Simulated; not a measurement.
Runs of the program on ZnO. The typed cell holds 2 atoms: a = 3.070 Å, b = 3.094 Å, c = 3.027 Å, α = 63.47°, β = 62.23°, γ = 62.29°. The cell comes from a database or a generator and needn't be the stable form of this composition.

```csv
screening (1/Å),gap on the mesh (eV),pressure (GPa),largest force (eV/Å)
0.6,(b),-11.4,0.21
0.2,(a),-13.2,0.20
0.1,2.44,-13.3,0.20
0.3,1.89,-12.8,0.20
0.4,1.70,-12.4,0.20
```

Alike in all rows: task single point; level HSE06 form with a typed share of exact exchange; potentials or basis built-in PAW; no spin polarisation; cell all atoms moved at random, sigma 0.1 Å a component, cell strained at random, sigma 0.03; k mesh 5 × 5 × 5; cutoff (eV) 420; smearing fermi-dirac 0.05 eV; the mesh is coarse, so values aren't converged.

Estimate the missing entries.

(a) 2.13; (b) 1.38.

Caveats: all runs use coarse meshes; odd divisions of the mesh miss points on the zone boundary, where band edges often lie, so the gap on the mesh can be too wide; the PAW data sets come from PBE, with cores solved anew for the run's functional, which leaves a small shift of forces and pressure; the thresholds are loose for stress.

A k mesh can miss the band edges.

Time and hardware: 5 timed runs behind this (inputs of 2 atoms) took 21 to 26 s of wall time each (median 24 s), on 2 threads of Arm Neoverse V1. Launch command: `dft run input.yaml --threads 2 --pin off --max-ram 5632MiB --backend cpu --events-out ev --progress --plain --runs-dir out`. The hosts were shared, and the program was a development build.
